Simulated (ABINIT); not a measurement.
# TiSeS (P1) in ABINIT: single point with PBEsol

Aim: the single point of TiSeS with PBEsol.

Program: ABINIT 10.8.3 (patched build). These are calculated values, not measurements. Logs are shortened: lines on timing, memory, paths and dates and some standing lists are left out, and cuts for length are marked. The log counts tension as positive stress, the text compression.

### Step 1. The crystal as given

The typed cell holds 3 atoms: a = 3.524 Å, b = 3.528 Å, c = 6.101 Å, α = 89.67°, β = 89.89°, γ = 120.84°.

The cell comes from a database or a generator and needn't be the stable form of this composition.

### Step 2. Single point, PBEsol

run.abi reads:

```
pp_dirpath "./"
pseudos "Ti.upf, Se.upf, S.upf"

acell 3.5243096666 3.5276318231 6.1013661773 Angstrom
rprim
     0.9999708151    -0.0075783437     0.0009683088
    -0.5060714013     0.8624867709     0.0028821574
     0.0009912255     0.0039822901     0.9999915794
ntypat 3
znucl 22 34 16
natom 3
typat 1 2 3
xcart
    -0.0115057337     3.8599000020    11.3960928300
     3.3194558969     1.8881745768     2.8211575250
     6.6608761529    -0.0076275202     8.8744999273
chkprim 0
chksymtnons 0
tolsym 1.0e-6

ecut 43.0

kptopt 1
ngkpt 7 7 4
nshiftk 1
shiftk 0.0 0.0 0.0

ixc -116133

nband 21
occopt 3
tsmear 0.00183747

nstep 100
tolvrs 1.0e-10

iomode 3
prtwf 0
prteig 0
prtebands 0
enunit 2
prtvol 2
prtden 1
prtvha 1
prtvclmb 1
prtpot 1
prtelf 1
```

Potentials or basis: PseudoDojo NC SR PBEsol v0.4.1 standard.

Started as:

```sh
> mpirun --bind-to none -np 4 abinit run.abi > log 2>&1
```

run.abo:

```text
.Version 10.8.3 of ABINIT
 Symmetries : space group P1 (#  1); Bravais aP (primitive triclinic)
================================================================================
 Values of the parameters that define the memory need of the present run
     intxc =       0    ionmov =       0      iscf =       7    lmnmax =       6
     lnmax =       6     mgfft =      72  mpssoang =       3    mqgrid =    3404
     natom =       3  nloc_mem =       1    nspden =       1   nspinor =       1
    nsppol =       1      nsym =       1    n1xccc =    2501    ntypat =       3
    occopt =       3   xclevel =       2
       mpw =        5945          nfft =      115200          nkpt =          99
================================================================================
================================================================================

--------------------------------------------------------------------------------
------------- Echo of variables that govern the present computation ------------
--------------------------------------------------------------------------------
 -outvars: echo values of preprocessed input variables --------
            acell      6.6599800528E+00  6.6662580187E+00  1.1529911069E+01 Bohr
              amu      4.78800000E+01  7.89600000E+01  3.20660000E+01
          chkprim           0
      chksymtnons           0
             ecut      4.30000000E+01 Hartree
           enunit           2
              ixc     -116133
         kptrlatt        7    0    0      0    7    0      0    0    4
          kptrlen      4.60508817E+01
            natom           3
            nband          21
            ngfft          40      40      72
             nkpt          99
            nstep         100
             nsym           1
           ntypat           3
           occopt           3
        prtebands           0
           prteig           0
           prtelf           1
           prtpot           1
         prtvclmb           1
           prtvha           1
           prtvol           2
            prtwf           0
            rprim      9.9997081510E-01 -7.5783437000E-03  9.6830880000E-04
                      -5.0607140130E-01  8.6248677090E-01  2.8821574000E-03
                       9.9122550000E-04  3.9822901000E-03  9.9999157940E-01
          spgroup           1
           tolsym      1.00000000E-06
           tolvrs      1.00000000E-10
           tsmear      1.83747000E-03 Hartree
            typat      1  2  3
           xangst     -6.0885720646E-03  2.0425711160E+00  6.0305526149E+00
                       1.7565804120E+00  9.9917895557E-01  1.4928922696E+00
                       3.5247838624E+00 -4.0363098628E-03  4.6961831165E+00
            xcart     -1.1505733700E-02  3.8599000020E+00  1.1396092830E+01
                       3.3194558969E+00  1.8881745768E+00  2.8211575250E+00
                       6.6608761529E+00 -7.6275202000E-03  8.8744999273E+00
             xred      3.3414642982E-01  6.6638872949E-01  9.8710477928E-01
                       6.6634861955E-01  3.3230616975E-01  2.4375723981E-01
                       9.9950494937E-01  1.3050999619E-03  7.6913895945E-01
            znucl       22.00000   34.00000   16.00000

================================================================================

 chkinp: Checking input parameters for consistency.

================================================================================
== DATASET  1 ==================================================================

--- !DatasetInfo
iteration_state: {dtset: 1, }
dimensions: {natom: 3, nkpt: 99, mband: 21, nsppol: 1, nspinor: 1, nspden: 1, mpw: 5945, }
cutoff_energies: {ecut:  43.0, pawecutdg:  -1.0, }
electrons: {nelect:   3.40000000E+01, charge:   0.00000000E+00, occopt:   3.00000000E+00, tsmear:   1.83747000E-03, }
meta: {optdriver: 0, ionmov: 0, optcell: 0, iscf: 7, paral_kgb: 0, }
...

 Real(R)+Recip(G) space primitive vectors, cartesian coordinates (Bohr,Bohr^-1):
 R(1)=  6.6597857 -0.0504716  0.0064489  G(1)=  0.1508262  0.0885002 -0.0005019
 R(2)= -3.3736025  5.7495594  0.0192132  G(2)=  0.0013247  0.1747060 -0.0006970
 R(3)=  0.0114287  0.0459155 11.5298140  G(3)= -0.0000866 -0.0003406  0.0867331
 Unit cell volume ucvol=  4.3951568E+02 bohr^3
 Angles (23,13,12)=  8.96668132E+01  8.98894581E+01  1.20836507E+02 degrees

 getcut: wavevector=  0.0000  0.0000  0.0000  ngfft=  40  40  72
         ecut(hartree)=     43.000   => boxcut(ratio)=   2.03296

--- Pseudopotential description ------------------------------------------------
- pspini: atom type   1  psp file is ./Ti.upf
12 -116133 2 -1 1586                          pspcod,pspxc,lmax,lloc,mmax
     nproj     2     2     2

- pspini: atom type   2  psp file is ./Se.upf
12 -116133 2 -1 1198                          pspcod,pspxc,lmax,lloc,mmax
     nproj     2     2     2

- pspini: atom type   3  psp file is ./S.upf
12 -116133 2 -1 1146                          pspcod,pspxc,lmax,lloc,mmax
     nproj     2     2     2

   1.79065172E+03                                ecore*ucvol(ha*bohr**3)
--------------------------------------------------------------------------------
[... 493 lines left out ...]
    3      -0.010565029041      0.002389729773     -0.032736669528

 cartesian coordinates (angstrom) at end:
    1     -0.00608857206463     2.04257111603714     6.03055261487988
    2      1.75658041204537     0.99917895557112     1.49289226958471
    3      3.52478386237067    -0.00403630986280     4.69618311650154

 cartesian forces (hartree/bohr) at end:
    1     -0.00052064805655     0.00005254334890    -0.00612733900367
    2     -0.00106672590569    -0.00055891021694     0.00329153833337
    3      0.00158737396225     0.00050636686804     0.00283580067030
 frms,max,avg= 2.6017207E-03 6.1273390E-03   1.093E-07 -1.074E-08 -8.475E-08 h/b

 cartesian forces (eV/Angstrom) at end:
    1     -0.02677279951363     0.00270188763425    -0.31508043991053
    2     -0.05485325153846    -0.02874031890816     0.16925770639424
    3      0.08162605105210     0.02603843127391     0.14582273351629
 frms,max,avg= 1.3378586E-01 3.1508044E-01   5.621E-06 -5.521E-07 -4.358E-06 e/A
 length scales=  6.659980052763  6.666258018696 11.529911068974 bohr
              =  3.524309666600  3.527631823100  6.101366177300 angstroms
 Fermi (or HOMO) energy (hartree) =   0.17877   Average Vxc (hartree)=  -0.37452
 Eigenvalues (hartree) for nkpt=  99  k points:
 kpt#   1, nband= 21, wtk=  0.00510, kpt=  0.0000  0.0000  0.0000 (reduced coord)
  -1.93423   -1.56013   -1.56011   -1.55869   -1.55863   -1.55796   -1.06467   -1.06397
  -1.06369   -0.32887   -0.27674   -0.01066    0.07299    0.07595    0.16512    0.18422
   0.18834    0.19015    0.19233    0.21022    0.30463
      occupation numbers for kpt#   1
   2.00000    2.00000    2.00000    2.00000    2.00000    2.00000    2.00000    2.00000
   2.00000    2.00000    2.00000    2.00000    2.00000    2.00000    1.99881    0.09781
   0.01085    0.00407    0.00125    0.00000    0.00000
 kpt#   2, nband= 21, wtk=  0.01020, kpt=  0.1429  0.0000  0.0000 (reduced coord)
  -1.93417   -1.56012   -1.56011   -1.55870   -1.55864   -1.55796   -1.06464   -1.06436
  -1.06405   -0.32071   -0.27455   -0.00040    0.05928    0.07639    0.12806    0.15417
   0.16685    0.19682    0.21780    0.22177    0.29071
      occupation numbers for kpt#   2
   2.00000    2.00000    2.00000    2.00000    2.00000    2.00000    2.00000    2.00000
   2.00000    2.00000    2.00000    2.00000    2.00000    2.00000    2.00000    2.00000
   1.99695    0.00011    0.00000    0.00000    0.00000
 kpt#   3, nband= 21, wtk=  0.01020, kpt=  0.2857  0.0000  0.0000 (reduced coord)
[... 760 lines left out ...]
  -1.93397   -1.56012   -1.56006   -1.55870   -1.55864   -1.55793   -1.06681   -1.06473
  -1.06396   -0.28082   -0.27255    0.00850    0.02335    0.07241    0.08042    0.10540
   0.12120    0.19955    0.22410    0.23421    0.28453
      occupation numbers for kpt#  98
   2.00000    2.00000    2.00000    2.00000    2.00000    2.00000    2.00000    2.00000
   2.00000    2.00000    2.00000    2.00000    2.00000    2.00000    2.00000    2.00000
   2.00000    0.00002    0.00000    0.00000    0.00000
 kpt#  99, nband= 21, wtk=  0.01020, kpt= -0.1429  0.4286  0.5000 (reduced coord)
  -1.93396   -1.56011   -1.56006   -1.55870   -1.55864   -1.55793   -1.06674   -1.06492
  -1.06393   -0.28031   -0.27183    0.00961    0.02394    0.07061    0.08019    0.10262
   0.12154    0.19964    0.22428    0.23416    0.28475
      occupation numbers for kpt#  99
   2.00000    2.00000    2.00000    2.00000    2.00000    2.00000    2.00000    2.00000
   2.00000    2.00000    2.00000    2.00000    2.00000    2.00000    2.00000    2.00000
   2.00000    0.00002    0.00000    0.00000    0.00000
 Fermi (or HOMO) energy (eV) =   4.86448   Average Vxc (eV)= -10.19133
 Eigenvalues (   eV  ) for nkpt=  99  k points:
 kpt#   1, nband= 21, wtk=  0.00510, kpt=  0.0000  0.0000  0.0000 (reduced coord)
 -52.63299  -42.45342  -42.45277  -42.41422  -42.41261  -42.39435  -28.97103  -28.95210
 -28.94444   -8.94898   -7.53054   -0.29001    1.98609    2.06666    4.49301    5.01287
   5.12505    5.17424    5.23347    5.72034    8.28943
 kpt#   2, nband= 21, wtk=  0.01020, kpt=  0.1429  0.0000  0.0000 (reduced coord)
 -52.63139  -42.45305  -42.45273  -42.41428  -42.41265  -42.39416  -28.97041  -28.96278
 -28.95418   -8.72693   -7.47080   -0.01086    1.61297    2.07871    3.48457    4.19512
   4.54032    5.35580    5.92658    6.03477    7.91065
 kpt#   3, nband= 21, wtk=  0.01020, kpt=  0.2857  0.0000  0.0000 (reduced coord)
 -52.62779  -42.45267  -42.45221  -42.41443  -42.41275  -42.39374  -29.00900  -28.96817
 -28.95433   -8.15360   -7.34009    0.65740    0.94928    1.61044    2.16173    3.57585
   3.78013    5.14023    6.17992    6.33342    8.04135
 kpt#   4, nband= 21, wtk=  0.01020, kpt=  0.4286  0.0000  0.0000 (reduced coord)
 -52.62489  -42.45261  -42.45154  -42.41455  -42.41282  -42.39341  -29.04317  -28.97530
 -28.94808   -7.54266   -7.28142   -0.18969    1.00601    1.70691    2.12424    2.72215
   3.38045    4.99215    6.13653    6.48863    8.28810
 kpt#   5, nband= 21, wtk=  0.01020, kpt=  0.0000  0.1429  0.0000 (reduced coord)
[... 364 lines left out ...]
 -52.62476  -42.45283  -42.45122  -42.41448  -42.41292  -42.39339  -29.04340  -28.97847
 -28.94854   -7.41473   -7.27467   -0.22297    0.49229    1.88291    2.10421    2.88178
   3.15120    5.28182    6.18172    6.32310    7.86557
 kpt#  97, nband= 21, wtk=  0.01020, kpt= -0.4286  0.4286  0.5000 (reduced coord)
 -52.62563  -42.45311  -42.45116  -42.41442  -42.41292  -42.39348  -29.04502  -28.96433
 -28.95068   -7.55660   -7.34316   -0.29451    0.48282    2.11745    2.12938    3.31599
   3.70682    4.82502    6.14537    6.43531    8.17398
 kpt#  98, nband= 21, wtk=  0.01020, kpt= -0.2857  0.4286  0.5000 (reduced coord)
 -52.62608  -42.45298  -42.45141  -42.41445  -42.41287  -42.39355  -29.02937  -28.97268
 -28.95186   -7.64154   -7.41658    0.23140    0.63544    1.97037    2.18835    2.86796
   3.29807    5.42997    6.09810    6.37326    7.74259
 kpt#  99, nband= 21, wtk=  0.01020, kpt= -0.1429  0.4286  0.5000 (reduced coord)
 -52.62579  -42.45288  -42.45143  -42.41452  -42.41282  -42.39353  -29.02747  -28.97801
 -28.95095   -7.62762   -7.39700    0.26161    0.65140    1.92136    2.18204    2.79240
   3.30740    5.43255    6.10296    6.37189    7.74838
 Total charge density [el/Bohr^3]
)     Maximum=    2.4441E+00  at reduced coord.    0.7000    0.4000    0.2917
)Next maximum=    2.4430E+00  at reduced coord.    0.7000    0.4250    0.2778
)     Minimum=    1.5973E-03  at reduced coord.    0.3250    0.6750    0.5139
)Next minimum=    1.5978E-03  at reduced coord.    0.3250    0.6500    0.5139
   Integrated=    3.4000E+01

--- !EnergyTerms
iteration_state     : {dtset: 1, }
comment             : Components of total free energy in Hartree
kinetic             :  1.05380693051046E+02
hartree             :  6.44887192866860E+01
xc                  : -3.57350672116563E+01
Ewald energy        : -9.89342199638119E+01
psp_core            :  4.07414753032205E+00
local_psp           : -1.80420870632713E+02
non_local_psp       : -5.04160251380304E+01
internal            : -1.91562623078157E+02
'-kT*entropy'       : -2.78884880838316E-04
total_energy        : -1.91562901963037E+02
total_energy_eV     : -5.21269211571720E+03
band_energy         : -2.60943951312883E+01
...

 Cartesian components of stress tensor (hartree/bohr^3)
  sigma(1 1)=  1.58369158E-04  sigma(3 2)=  7.88218040E-06
  sigma(2 2)=  1.40476871E-04  sigma(3 1)=  1.67208802E-05
  sigma(3 3)=  2.25059194E-05  sigma(2 1)= -2.74394397E-05

-Cartesian components of stress tensor (GPa)         [Pressure= -3.1515E+00 GPa]
- sigma(1 1)=  4.65938149E+00  sigma(3 2)=  2.31901754E-01
- sigma(2 2)=  4.13297225E+00  sigma(3 1)=  4.91945279E-01
- sigma(3 3)=  6.62147010E-01  sigma(2 1)= -8.07296187E-01

== END DATASET(S) ==============================================================
================================================================================

 -outvars: echo values of variables after computation  --------
            acell      6.6599800528E+00  6.6662580187E+00  1.1529911069E+01 Bohr
           etotal     -1.9156290196E+02
            fcart     -5.2064805655E-04  5.2543348897E-05 -6.1273390037E-03
                      -1.0667259057E-03 -5.5891021694E-04  3.2915383334E-03
                       1.5873739622E-03  5.0636686804E-04  2.8358006703E-03
            rprim      9.9997081510E-01 -7.5783437000E-03  9.6830880000E-04
                      -5.0607140130E-01  8.6248677090E-01  2.8821574000E-03
                       9.9122550000E-04  3.9822901000E-03  9.9999157940E-01
           strten      1.5836915784E-04  1.4047687145E-04  2.2505919415E-05
                       7.8821804002E-06  1.6720880174E-05 -2.7439439664E-05
           xangst     -6.0885720646E-03  2.0425711160E+00  6.0305526149E+00
                       1.7565804120E+00  9.9917895557E-01  1.4928922696E+00
                       3.5247838624E+00 -4.0363098628E-03  4.6961831165E+00
             xred      3.3414642982E-01  6.6638872949E-01  9.8710477928E-01
                       6.6634861955E-01  3.3230616975E-01  2.4375723981E-01
                       9.9950494937E-01  1.3050999619E-03  7.6913895945E-01
 Calculation completed.
```

Run time: 4.7 min. Hardware: 4 MPI ranks of Arm Neoverse N1, shared host; peak memory 0.52 GiB.

Results:

```
Free energy                                           : -5212.6921 eV
Pressure                                              : -3.2 GPa
Largest force                                         : 0.316 eV/Å
Band gap on the k mesh                                : none (metal or under the smearing width)
Valence electrons inside the program's atomic spheres : Ti 9.44; Se 13.24; S 3.89
```

Forces on the atoms (eV/Å):
```
Ti  -0.027  0.003 -0.315
Se  -0.055 -0.029  0.169
S    0.082  0.026  0.146
```

Stress tensor (GPa, compression positive):
```
-4.66  0.81 -0.49
 0.81 -4.13 -0.23
-0.49 -0.23 -0.66
```

Levels at points of the mesh, in eV from the Fermi level:
| k point | band 15 | band 16 | band 17 | band 18 | band 19 | band 20 |
| --- | --- | --- | --- | --- | --- | --- |
| (0.00, 0.00, 0.00) | -0.37 | 0.15 | 0.26 | 0.31 | 0.37 | 0.86 |
| (0.00, 0.00, 0.50) | -2.29 | 0.04 | 0.16 | 0.30 | 0.36 | 1.26 |
